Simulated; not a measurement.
# CuCl2 (I4/mmm): reference runs

Aim: a first look at CuCl2 with PBE, on the cell as given and on a disturbed one, and energy against volume gives the equilibrium volume and stiffness.

All numbers are computed with an electronic-structure code; they aren't measurements. Logs are shortened: lines on timing, memory, paths and dates and some standing lists are left out, and cuts for length are marked.

**1. The crystal as given**

Symmetry: I4/mmm, No. 139, tetragonal system. Conventional cell: a = 4.510 Å, b = 4.510 Å, c = 13.720 Å, α = 90.00°, β = 90.00°, γ = 90.00°. Cu (site symmetry 4/mmm) is surrounded by 4 Cl at 2.25 Å. Around Cl (site symmetry mmm) lie 2 Cu at 2.25 Å.

Measurements of this composition are mostly on another form, of space group No. 12.

**2. Single point, PBE**

Input file input.yaml:

```yaml
crystal:
  lattice:
    - [-2.254859, 2.254859, 6.859903]
    - [2.254859, -2.254859, 6.859903]
    - [2.254859, 2.254859, -6.859903]
  atoms:
    - { symbol: Cu, position: [0.0, 0.0, 0.0] }
    - { symbol: Cl, position: [0.0, 0.5, 0.5] }
    - { symbol: Cl, position: [0.5, 0.0, 0.5] }
hamiltonian:
  xc: pbe
  pseudopotentials: { kind: paw }
kpoints:
  mp_grid: { grid: [8, 8, 8] }
scf:
  occupations: { method: fermi_dirac, width: 0.05 }
output:
  forces: true
  stress: true
  eigenvalues: true
  write_density: true
  write_potential: true
  elf: true
  volumetric_format: npy
```

Potentials or basis: built-in PAW.

Started as:

```bash
> dft run input.yaml --threads 2 --pin off --max-ram 5120MiB --backend cpu --events-out ev --progress --plain --runs-dir out
```

Standard output:

```text
Warning: RAYON_NUM_THREADS=2 ignored (pool sized by the plan → 2); use --threads N
Engine: dft, aarch64-unknown-linux-gnu
Pseudopotentials: kind: paw
Pseudopotential: Cu, paw, valence charge 19, recommended cutoff 420 eV (normal), Cu.paw
Pseudopotential: Cl, paw, valence charge 7, recommended cutoff 420 eV (normal), Cl.paw
Functional definition: PBE
  parameter kappa = 0.804
  parameter beta = 0.06672455060314922
  exchange = pbe_x(kappa = kappa, mu = beta*pi^2/3)
  correlation = pbe_c(beta = beta)
Crystal: 3 atoms, lattice volume = 139.514 Å³
Basis set: ecut = 420 eV, 2759 PW (Γ), exchange–correlation on 108×108×108 points (8 copies of the dense FFT grid, shifted against one another)
Bands: 21, of which v1, the nominal top of the filled ones, is band 17 counted from 1 (16 counted from 0)
Symmetry: 16 space group operations
Space group: I4/mmm (ITA 139), of the structure as read, at distance tolerance 5.2e-5 Å
k-points: 59 of 512
Non-local potential: Cu, projectors of the file, l = 0: 3, l = 1: 2, l = 2: 3, l = 3: 1
Non-local potential: Cl, projectors of the file, l = 0: 2, l = 1: 2, l = 2: 2
PAW form: soft (Blöchl's): semilocal exchange-correlation on the pseudo side does not see the compensation charge
PAW one-centre angular grid: Cu, 590 points (default); XC on 64 Gauss nodes
PAW one-centre angular grid: Cl, 110 points (default); XC on 64 Gauss nodes
Initial density: superposition of atomic densities (neutral atoms: chi_scale 0, normalization atom), corrected by the library's trained network
Initial wavefunctions: pseudopotential atomic-orbital guess
Functional: x = pbe(κ = 0.804, μ = 0.2195149727645171), c = pbe(β = 0.06672455060314922)
SCF iter   1: F=—  HF=-8785.132139 eV  |F-HF|=—  |Δ(HF+E_count)|=         —  Δρ=7.90e-3  dr2=7.43e-2  ethr=1.77e-3  ⟨swp⟩=7.5  Hψ=6989  notcnv=0
preconditioner: auto → LDOS  [insulator: Δε(μ)=0.158 eV  Ē_g=10.394 eV  σ=0.050 eV  W_gap=0.56  n_scr=24 (ndim 8)  ℏωp=15.7 eV  f_vac=0.523  D(μ)=1.21/eV (n_scr^D=2)  ε∞_Penn≈3.3  β→1.0]
SCF iter   2: F=—  HF=-8785.125638 eV  |F-HF|=—  |Δ(HF+E_count)|=   6.50e-3  Δρ=7.61e-3  dr2=5.47e-2  ethr=2.25e-4  ⟨swp⟩=3.2  Hψ=2559  notcnv=0  defer=5
SCF iter   3: F=—  HF=-8785.124112 eV  |F-HF|=—  |Δ(HF+E_count)|=   1.53e-3  Δρ=3.33e-3  dr2=1.08e-2  ethr=1.66e-4  ⟨swp⟩=2.0  Hψ=1960  notcnv=0  defer=5
SCF iter   4: F=—  HF=-8785.122558 eV  |F-HF|=—  |Δ(HF+E_count)|=   1.55e-3  Δρ=8.75e-4  dr2=7.80e-4  ethr=3.26e-5  ⟨swp⟩=1.6  Hψ=1668  notcnv=0  defer=5
SCF iter   5: F=—  HF=-8785.122461 eV  |F-HF|=—  |Δ(HF+E_count)|=   9.76e-5  Δρ=5.78e-5  dr2=2.54e-6  ethr=2.36e-6  ⟨swp⟩=2.0  Hψ=1835  notcnv=0  defer=5
SCF iter   6: F=—  HF=-8785.122459 eV  |F-HF|=—  |Δ(HF+E_count)|=   1.99e-6  Δρ=2.37e-5  dr2=6.84e-7  ethr=7.69e-9  ⟨swp⟩=2.0  Hψ=2127  notcnv=0  defer=5
SCF iter   7: F=-8785.122459 eV  HF=-8785.122459 eV  |F-HF|=8.14e-8  |Δ(HF+E_count)|=   4.00e-8  Δρ=8.57e-6  dr2=9.18e-8  ethr=3.03e-10  ⟨swp⟩=7.9  Hψ=8111  notcnv=0
SCF 1 converged in 7 iterations: F = -8785.122459 eV  dr2 = 9.18e-8
WARN: The output density's exchange-correlation potential varies sharply where the density is thin. Do not read a vacuum level from v_tot or v_xc, or from such a field of the output density. On a cell that repeats whose density bears no net charge and no dipole along the vacuum's axis use v_es (v_loc + v_h of the components); under efield.dipole_correction with no amplitude use v_es + v_field, which holds any external_charges[].barrier, or the levels of the report's work_function block, which leave it out; under a non-zero efield.amplitude the vacuum is tilted and has no level; on a cell that repeats and bears such a dipole with no correction it is tilted too, and efield.dipole_correction with no amplitude gives each side of its ramp a level where efield: is served; in a cell that repeats whose density bears a net charge (total_charge, or a fill off its count) it is curved and has none; of a slab under crystal.periodic whose density bears no net charge use v_es, which has a level on each side, short of where the two are joined; of another it falls or rises all the way out and has none; of a slab beside external_charges read slab_vacuum_level instead, which it has where they leave it neutral. The grid or the basis barely resolves most such structure, and the values can differ between equally converged runs; as a rule a tighter scf.convergence.dr2_threshold does not remove it. Where the density itself ripples (under the LDA too) a higher basis.ecutwfc lessens it. The files hold the spikes' plane waves up to the density's cutoff. Files: v_tot_of_output_density and the like, and their columns of v_z.tsv (output.write_potential); v_xc_of_output_density and the like, and their columns of v_comp_z.tsv (output.write_potential_components). Measured: with its Gaussian average of σ = 0.25 Å subtracted twice, the exchange-correlation potential is over 0.1 eV at 24160 of the grid points where the equally averaged density (valence and model cores) is under 1e-3 e/Å³, and 1.40 eV at the most among them, at an averaged density of 1.9e-4 e/Å³. The input density's (outcome.potential() and, of a run that writes arrays, v_tot and v_xc) is over 0.1 eV, so measured, at 24096 points of its own thin density, 1.40 eV at the most. See output.write_potential in the manual, Limitations
SCF converged after 7 iterations
Free energy (F): -8785.122459 eV
Harris-Foulkes:  -8785.122459 eV  (|F-HF|=8.14e-8)
Internal energy: -8785.105156 eV  (E = F + TS)
E sigma→0 (E₀):  -8785.113807 eV
Entropy (-TS):   -0.017303 eV (-5.768 meV/atom)
Fermi energy:    -1.847995 eV
--- Per-component energies (eV) ---
  E_band       = -795.284265
  E_kinetic    = 618.845488
  E_local      = -9458.825375  (includes V_loc(G=0)·N_el)
  E_nonlocal   = 453.170021
  E_hartree    = 4200.110541
  E_xc         = -300.534969
  E_vxc        = -355.177384  (∫ρ·V_xc dr)
  E_paw        = -2985.885915  (= ΣΔE_a)
  E_vpaw       = -453.546670  (= ΣTr[D̂ρ^β])
  E_aug_tail   = 0.000457  (compensation charges beyond the density's cutoff)
  E_ewald      = -1311.985403
  E_smearing   = -0.017303  (= −TS)
  E_closure    = -0.000000  (closes the sum)
  Σ components = -8785.122459   (vs F -8785.122459, Δ=0.00e0)
--- Forces (eV/Å), atoms counted from 1 ---
  atom   1  Cu     0.00000000     0.00000000     0.00000000
  atom   2  Cl     0.00000000     0.00000000     0.00000000
  atom   3  Cl     0.00000000     0.00000000     0.00000000
  max |Σ_I F_I| component: 1.04e-28 eV/Å
--- Stress (GPa, compression-positive) ---
        0.435229       0.000000      -0.000000
        0.000000       0.435229      -0.000000
        0.000000       0.000000      -0.010203
  P = ⅓ Tr σ = 0.2868 GPa (2.868 kbar)
--- Band table (eV; the first three rows and the last of 59) ---
  k-point 0: bands = ["-113.3873", "-70.9615", "-70.9615", "-70.4006", "-16.4767", "-15.3414", "-5.6497", "-5.6497", "-4.1809", "-3.8074", "-3.4679", "-3.3622", "-3.3622", "-3.1427", "-2.8336", "-2.5210", "-2.5210", "1.3261", "3.9074", "6.0683", "7.1443"]
  k-point 1: bands = ["-113.3872", "-70.9615", "-70.9615", "-70.4006", "-16.3832", "-15.4051", "-5.9921", "-5.7112", "-4.2215", "-4.0910", "-3.6083", "-3.2719", "-3.1937", "-3.1104", "-2.6897", "-2.6318", "-2.1951", "1.9864", "4.1757", "5.6620", "7.5646"]
  k-point 2: bands = ["-113.3872", "-70.9615", "-70.9615", "-70.4006", "-16.1407", "-15.5522", "-6.7553", "-5.8783", "-4.8576", "-4.2809", "-3.9691", "-3.0049", "-2.7937", "-2.7485", "-2.6478", "-2.3753", "-1.4180", "3.3756", "4.7077", "4.9995", "7.2080"]
  k-point 58: bands = ["-113.3872", "-70.9615", "-70.9615", "-70.4006", "-16.4766", "-15.3414", "-5.6500", "-5.6500", "-4.1996", "-3.8074", "-3.4680", "-3.3621", "-3.3621", "-3.1397", "-2.8308", "-2.5210", "-2.5210", "1.3998", "4.2266", "5.4568", "7.8414"]
```

rho_z.tsv:

```text
# z_ang	rho[e/angstrom^3]
# format = dft-planar-average/11
# lattice	-2.254859000	2.254859000	6.859903000
# lattice	2.254859000	-2.254859000	6.859903000
# lattice	2.254859000	2.254859000	-6.859903000
# sites	3
# site	29	0.000000000	0.000000000	0.000000000
# site	17	2.254859000	0.000000000	0.000000000
# site	17	0.000000000	2.254859000	0.000000000
0.000000	6.194377e-1
0.140090	6.019927e-1
0.280180	5.532880e-1
0.420270	4.828952e-1
0.560360	4.030583e-1
0.700450	3.250831e-1
[... 46 lines left out ...]
7.284676	5.532880e-1
7.424766	6.019927e-1
```

Run time: 5.9 s. Hardware: 2 threads of Arm Neoverse V2, shared host; peak memory 0.54 GiB.

Results:

```
Free energy            : -8785.1225 eV
Pressure               : 0.3 GPa
Band gap on the k mesh : none (metal or under the smearing width)
```

Stress tensor (GPa, compression positive):
```
 0.44  0.00  0.00
 0.00  0.44  0.00
 0.00  0.00 -0.01
```

Levels at points of the mesh, in eV from the Fermi level:
```
              k point  band 14  band 15  band 16  band 17  band 18  band 19  band 20  band 21
   (0.00, 0.00, 0.00)    -1.29    -0.99    -0.67    -0.67     3.17     5.76     7.92     8.99
  (0.00, 0.00, -0.50)    -0.31    -0.31     0.21     1.96     5.33     8.22     8.37     8.45
  (0.00, -0.50, 0.00)    -1.34    -0.54    -0.42    -0.33     6.45     6.53     8.02     8.08
(-0.50, -0.50, -0.50)    -1.29    -0.98    -0.67    -0.67     3.25     6.07     7.30     9.69
```

Caveat: an odd number of electrons without spin polarisation forces a metal; a magnetic or distorted state may lie lower; the run has no spin polarisation; semilocal functionals often make such compounds metallic where correlation or magnetic order opens a gap, which also shifts bond lengths.

**3. Single point, PBE (atoms moved at random, drawn with an rms of 0.05 Å)**

input.yaml, as its differences from that of step 2:

```diff
@@ -6,5 +6,5 @@
   atoms:
-    - { symbol: Cu, position: [0.0, 0.0, 0.0] }
-    - { symbol: Cl, position: [0.0, 0.5, 0.5] }
-    - { symbol: Cl, position: [0.5, 0.0, 0.5] }
+    - { symbol: Cu, position: [-0.001276, 0.000922, -0.008248] }
+    - { symbol: Cl, position: [-0.001492, 0.509219, 0.510184] }
+    - { symbol: Cl, position: [0.494981, 0.003719, 0.501764] }
 hamiltonian:
```

Potentials or basis: built-in PAW.

Started as:

```bash
> dft run input.yaml --threads 2 --pin off --max-ram 5120MiB --backend cpu --events-out ev --progress --plain --runs-dir out
```

Run time: 40 s. Hardware: 2 threads of Arm Neoverse V2, shared host; peak memory 0.88 GiB.

The run converged. Its results:

```yaml
Free_energy: -8785.1081 eV
Pressure: 0.3 GPa
Largest_force: 0.560 eV/Å
Band_gap_on_the_k_mesh: none (metal or under the smearing width)
```

Forces in eV/Å, atoms in the order of the input:
```
Cu   0.485  0.044  0.037
Cl  -0.560 -0.003 -0.019
Cl   0.074 -0.040 -0.018
```

Stress tensor (GPa, compression positive):
```
 0.64 -0.01  0.04
-0.01  0.41  0.00
 0.04  0.00 -0.01
```

Levels at points of the mesh, in eV from the Fermi level:
| k point | band 15 | band 16 | band 17 | band 18 | band 19 | band 20 |
| --- | --- | --- | --- | --- | --- | --- |
| (0.00, 0.00, 0.00) | -0.95 | -0.66 | -0.65 | 3.16 | 5.73 | 7.90 |
| (0.00, 0.00, -0.50) | -0.34 | 0.20 | 1.93 | 5.30 | 8.20 | 8.34 |
| (0.00, -0.50, 0.00) | -0.56 | -0.43 | -0.36 | 6.29 | 6.63 | 7.99 |
| (0.00, -0.50, -0.50) | -0.56 | -0.44 | -0.36 | 6.29 | 6.64 | 8.01 |
| (-0.50, 0.00, 0.00) | -0.56 | -0.44 | -0.36 | 6.29 | 6.65 | 8.00 |
| (-0.50, 0.00, -0.50) | -0.56 | -0.43 | -0.36 | 6.29 | 6.63 | 8.01 |
| (-0.50, -0.50, 0.00) | -0.34 | 0.20 | 1.93 | 5.30 | 8.19 | 8.35 |
| (-0.50, -0.50, -0.50) | -0.95 | -0.66 | -0.65 | 3.24 | 6.05 | 7.28 |

Caveat: an odd number of electrons without spin polarisation forces a metal; a magnetic or distorted state may lie lower; the run has no spin polarisation; semilocal functionals often make such compounds metallic where correlation or magnetic order opens a gap, which also shifts bond lengths.

**4. Single point, PBE, 43.71 Å³/atom (volume scaled by 0.94)**

Input file input.yaml:

```yaml
crystal:
  lattice:
    - [-2.2088285535, 2.2088285535, 6.7198656859]
    - [2.2088285535, -2.2088285535, 6.7198656859]
    - [2.2088285535, 2.2088285535, -6.7198656859]
  atoms:
    - { symbol: Cu, position: [0.0, 0.0, 0.0] }
    - { symbol: Cl, position: [0.0, 0.5, 0.5] }
    - { symbol: Cl, position: [0.5, 0.0, 0.5] }
hamiltonian:
  xc: pbe
  pseudopotentials: { kind: paw }
kpoints:
  mp_grid: { grid: [8, 8, 8] }
scf:
  occupations: { method: fermi_dirac, width: 0.05 }
output:
  forces: true
  stress: true
  eigenvalues: true
  write_density: true
  write_potential: true
  elf: true
  volumetric_format: npy
```

Started as:

```bash
> dft run input.yaml --threads 2 --pin off --max-ram 5120MiB --backend cpu --events-out ev --progress --plain --runs-dir out
```

Run time: 6.6 s. Hardware: 2 threads of Arm Neoverse V2, shared host; peak memory 0.51 GiB.

Results (log left out):

```yaml
Free_energy: -8785.0673 eV
Pressure: 1.9 GPa
Band_gap_on_the_k_mesh: none (metal or under the smearing width)
```

Caveat: an odd number of electrons without spin polarisation forces a metal; a magnetic or distorted state may lie lower; the run has no spin polarisation; semilocal functionals often make such compounds metallic where correlation or magnetic order opens a gap, which also shifts bond lengths.

**5. Single point, PBE, 44.64 Å³/atom (volume scaled by 0.96)**

input.yaml, as its differences from that of step 4:

```diff
@@ -2,5 +2,5 @@
   lattice:
-    - [-2.2088285535, 2.2088285535, 6.7198656859]
-    - [2.2088285535, -2.2088285535, 6.7198656859]
-    - [2.2088285535, 2.2088285535, -6.7198656859]
+    - [-2.2243841967, 2.2243841967, 6.7671902429]
+    - [2.2243841967, -2.2243841967, 6.7671902429]
+    - [2.2243841967, 2.2243841967, -6.7671902429]
   atoms:
```

Started as:

```bash
> dft run input.yaml --threads 2 --pin off --max-ram 5120MiB --backend cpu --events-out ev --progress --plain --runs-dir out
```

It took 5.7 s on 2 threads of Arm Neoverse V2, shared host; peak memory 0.51 GiB.

The run converged. Its results:

| Quantity | Value |
| --- | --- |
| Free energy | -8785.0953 eV |
| Pressure | 1.3 GPa |
| Band gap on the k mesh | none (metal or under the smearing width) |

Caveat: an odd number of electrons without spin polarisation forces a metal; a magnetic or distorted state may lie lower; the run has no spin polarisation; semilocal functionals often make such compounds metallic where correlation or magnetic order opens a gap, which also shifts bond lengths.

**6. Single point, PBE, 45.57 Å³/atom (volume scaled by 0.98)**

Input file input.yaml:

```yaml
crystal:
  lattice:
    - [-2.2397252621, 2.2397252621, 6.8138619953]
    - [2.2397252621, -2.2397252621, 6.8138619953]
    - [2.2397252621, 2.2397252621, -6.8138619953]
  atoms:
    - { symbol: Cu, position: [0.0, 0.0, 0.0] }
    - { symbol: Cl, position: [0.0, 0.5, 0.5] }
    - { symbol: Cl, position: [0.5, 0.0, 0.5] }
hamiltonian:
  xc: pbe
  pseudopotentials: { kind: paw }
kpoints:
  mp_grid: { grid: [8, 8, 8] }
scf:
  occupations: { method: fermi_dirac, width: 0.05 }
output:
  forces: true
  stress: true
  eigenvalues: true
```

Potentials or basis: built-in PAW.

Started as:

```bash
> dft run input.yaml --threads 2 --pin off --max-ram 5120MiB --backend cpu --events-out ev --progress --plain --runs-dir out
```

Wall time 3.9 s (2 threads of Arm Neoverse V2, shared host); peak memory 0.44 GiB.

Results (log left out):

| Item | Value |
| --- | --- |
| Free energy | -8785.1133 eV |
| Pressure | 0.8 GPa |
| Band gap on the k mesh | none (metal or under the smearing width) |

Caveat: an odd number of electrons without spin polarisation forces a metal; a magnetic or distorted state may lie lower; the run has no spin polarisation; semilocal functionals often make such compounds metallic where correlation or magnetic order opens a gap, which also shifts bond lengths.

**7. Single point, PBE, 46.50 Å³/atom**

input.yaml, as its differences from that of step 6:

```diff
@@ -2,5 +2,5 @@
   lattice:
-    - [-2.2397252621, 2.2397252621, 6.8138619953]
-    - [2.2397252621, -2.2397252621, 6.8138619953]
-    - [2.2397252621, 2.2397252621, -6.8138619953]
+    - [-2.254859, 2.254859, 6.859903]
+    - [2.254859, -2.254859, 6.859903]
+    - [2.254859, 2.254859, -6.859903]
   atoms:
@@ -20 +20,5 @@
   eigenvalues: true
+  write_density: true
+  write_potential: true
+  elf: true
+  volumetric_format: npy
```

Started as:

```bash
> dft run input.yaml --threads 2 --pin off --max-ram 5120MiB --backend cpu --events-out ev --progress --plain --runs-dir out
```

Wall time 6 s (2 threads of Arm Neoverse V2, shared host); peak memory 0.54 GiB.

Results (log left out):

| Item | Value |
| --- | --- |
| Free energy | -8785.1225 eV |
| Pressure | 0.3 GPa |
| Band gap on the k mesh | none (metal or under the smearing width) |

Caveat: an odd number of electrons without spin polarisation forces a metal; a magnetic or distorted state may lie lower; the run has no spin polarisation; semilocal functionals often make such compounds metallic where correlation or magnetic order opens a gap, which also shifts bond lengths.

**8. Single point, PBE, 47.43 Å³/atom (volume scaled by 1.02)**

input.yaml, as its differences from that of step 7:

```diff
@@ -2,5 +2,5 @@
   lattice:
-    - [-2.254859, 2.254859, 6.859903]
-    - [2.254859, -2.254859, 6.859903]
-    - [2.254859, 2.254859, -6.859903]
+    - [-2.2697922763, 2.2697922763, 6.9053341452]
+    - [2.2697922763, -2.2697922763, 6.9053341452]
+    - [2.2697922763, 2.2697922763, -6.9053341452]
   atoms:
```

Started as:

```bash
> dft run input.yaml --threads 2 --pin off --max-ram 5120MiB --backend cpu --events-out ev --progress --plain --runs-dir out
```

It took 6.8 s on 2 threads of Arm Neoverse V2, shared host; peak memory 0.53 GiB.

It converged, with:

```
Free energy            : -8785.1236 eV
Pressure               : -0.1 GPa
Band gap on the k mesh : none (metal or under the smearing width)
```

Caveat: an odd number of electrons without spin polarisation forces a metal; a magnetic or distorted state may lie lower; the run has no spin polarisation; semilocal functionals often make such compounds metallic where correlation or magnetic order opens a gap, which also shifts bond lengths.

**9. Single point, PBE, 48.36 Å³/atom (volume scaled by 1.04)**

Input file input.yaml:

```yaml
crystal:
  lattice:
    - [-2.2845316001, 2.2845316001, 6.9501752337]
    - [2.2845316001, -2.2845316001, 6.9501752337]
    - [2.2845316001, 2.2845316001, -6.9501752337]
  atoms:
    - { symbol: Cu, position: [0.0, 0.0, 0.0] }
    - { symbol: Cl, position: [0.0, 0.5, 0.5] }
    - { symbol: Cl, position: [0.5, 0.0, 0.5] }
hamiltonian:
  xc: pbe
  pseudopotentials: { kind: paw }
kpoints:
  mp_grid: { grid: [8, 8, 8] }
scf:
  occupations: { method: fermi_dirac, width: 0.05 }
output:
  forces: true
  stress: true
  eigenvalues: true
```

Potentials or basis: built-in PAW.

Started as:

```bash
> dft run input.yaml --threads 2 --pin off --max-ram 5120MiB --backend cpu --events-out ev --progress --plain --runs-dir out
```

Run time: 4.5 s. Hardware: 2 threads of Arm Neoverse V2, shared host; peak memory 0.46 GiB.

It converged, with:

```yaml
Free_energy: -8785.1177 eV
Pressure: -0.5 GPa
Band_gap_on_the_k_mesh: none (metal or under the smearing width)
```

Caveat: an odd number of electrons without spin polarisation forces a metal; a magnetic or distorted state may lie lower; the run has no spin polarisation; semilocal functionals often make such compounds metallic where correlation or magnetic order opens a gap, which also shifts bond lengths.

(Part 1 of 2 ends here.)
